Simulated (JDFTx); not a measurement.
A run of JDFTx 1.7.0 (patched build) is set up as follows.

File bands.in:

```
lattice \
    0.0000000000     2.7255000000     2.7255000000 \
    2.7255000000     0.0000000000     2.7255000000 \
    2.7255000000     2.7255000000     0.0000000000
latt-scale 1.889726124626 1.889726124626 1.889726124626
coords-type Lattice
ion P      0.7500000000     0.7500000000     0.7500000000 1
ion Al     0.0000000000     0.0000000000     0.0000000000 1

ion-species pseudo/P.upf
ion-species pseudo/Al.upf
elec-cutoff 40 320
elec-ex-corr mgga-x-r2scan mgga-c-r2scan
elec-smearing Fermi 0.0018374661
elec-n-bands 14
electronic-minimize nIterations 30 energyDiffThreshold 1e-06
davidson-band-ratio 1.3
forces-output-coords Cartesian
include path.kpoints
symmetries none
fix-electron-density run.$VAR

dump-name bands.$VAR
dump End Ecomponents EigStats BandEigs Kpoints Forces
```

The input path.kpoints:

```
kpoint +0.0000000000 +0.0000000000 +0.0000000000 0.020000000000
kpoint +0.0714285714 +0.0000000000 +0.0714285714 0.020000000000
kpoint +0.1428571429 +0.0000000000 +0.1428571429 0.020000000000
kpoint +0.2142857143 +0.0000000000 +0.2142857143 0.020000000000
kpoint +0.2857142857 +0.0000000000 +0.2857142857 0.020000000000
kpoint +0.3571428571 +0.0000000000 +0.3571428571 0.020000000000
kpoint +0.4285714286 +0.0000000000 +0.4285714286 0.020000000000
kpoint +0.5000000000 +0.0000000000 +0.5000000000 0.020000000000
kpoint +0.5000000000 +0.0833333333 +0.5833333333 0.020000000000
kpoint +0.5000000000 +0.1666666667 +0.6666666667 0.020000000000
kpoint +0.5000000000 +0.2500000000 +0.7500000000 0.020000000000
kpoint +0.4375000000 +0.3125000000 +0.7500000000 0.020000000000
kpoint +0.3750000000 +0.3750000000 +0.7500000000 0.020000000000
kpoint +0.3281250000 +0.3281250000 +0.6562500000 0.020000000000
kpoint +0.2812500000 +0.2812500000 +0.5625000000 0.020000000000
kpoint +0.2343750000 +0.2343750000 +0.4687500000 0.020000000000
kpoint +0.1875000000 +0.1875000000 +0.3750000000 0.020000000000
kpoint +0.1406250000 +0.1406250000 +0.2812500000 0.020000000000
kpoint +0.0937500000 +0.0937500000 +0.1875000000 0.020000000000
kpoint +0.0468750000 +0.0468750000 +0.0937500000 0.020000000000
kpoint +0.0000000000 +0.0000000000 +0.0000000000 0.020000000000
kpoint +0.0833333333 +0.0833333333 +0.0833333333 0.020000000000
kpoint +0.1666666667 +0.1666666667 +0.1666666667 0.020000000000
kpoint +0.2500000000 +0.2500000000 +0.2500000000 0.020000000000
kpoint +0.3333333333 +0.3333333333 +0.3333333333 0.020000000000
kpoint +0.4166666667 +0.4166666667 +0.4166666667 0.020000000000
kpoint +0.5000000000 +0.5000000000 +0.5000000000 0.020000000000
kpoint +0.5250000000 +0.4500000000 +0.5250000000 0.020000000000
kpoint +0.5500000000 +0.4000000000 +0.5500000000 0.020000000000
kpoint +0.5750000000 +0.3500000000 +0.5750000000 0.020000000000
kpoint +0.6000000000 +0.3000000000 +0.6000000000 0.020000000000
kpoint +0.6250000000 +0.2500000000 +0.6250000000 0.020000000000
kpoint +0.5625000000 +0.2500000000 +0.6875000000 0.020000000000
kpoint +0.5000000000 +0.2500000000 +0.7500000000 0.020000000000
kpoint +0.5000000000 +0.2916666667 +0.7083333333 0.020000000000
kpoint +0.5000000000 +0.3333333333 +0.6666666667 0.020000000000
kpoint +0.5000000000 +0.3750000000 +0.6250000000 0.020000000000
kpoint +0.5000000000 +0.4166666667 +0.5833333333 0.020000000000
kpoint +0.5000000000 +0.4583333333 +0.5416666667 0.020000000000
kpoint +0.5000000000 +0.5000000000 +0.5000000000 0.020000000000
kpoint +0.4791666667 +0.4791666667 +0.5416666667 0.020000000000
kpoint +0.4583333333 +0.4583333333 +0.5833333333 0.020000000000
kpoint +0.4375000000 +0.4375000000 +0.6250000000 0.020000000000
kpoint +0.4166666667 +0.4166666667 +0.6666666667 0.020000000000
kpoint +0.3958333333 +0.3958333333 +0.7083333333 0.020000000000
kpoint +0.3750000000 +0.3750000000 +0.7500000000 0.020000000000
kpoint +0.6250000000 +0.2500000000 +0.6250000000 0.020000000000
kpoint +0.5833333333 +0.1666666667 +0.5833333333 0.020000000000
kpoint +0.5416666667 +0.0833333333 +0.5416666667 0.020000000000
kpoint +0.5000000000 +0.0000000000 +0.5000000000 0.020000000000
```

Potentials or basis: SG15-PBE-1.2.

Launch:

```console
$ jdftx -c 1 -i bands.in -o bands.out
```

(1) Estimate the band gap along the path.

Answers

(1) 1.88 eV, indirect (least direct gap 3.88 eV).

**What was measured.**

From a printed reference work, data compilation, for a bulk crystal of AlP at 4.2 K: band gap 2.505 eV (indirect).

Measured gap of AlP: 2.505 eV (indirect; 4.2 K; a printed reference work, data compilation). This calculation gives 1.88 eV (-0.63 eV). The value is that of r2SCAN, without temperature or zero-point motion.

Time and hardware: the r2SCAN band structure behind this (2 atoms in its input) took 2.9 min of wall time on one thread of Arm Neoverse V1. The host was shared, so the time is rough.
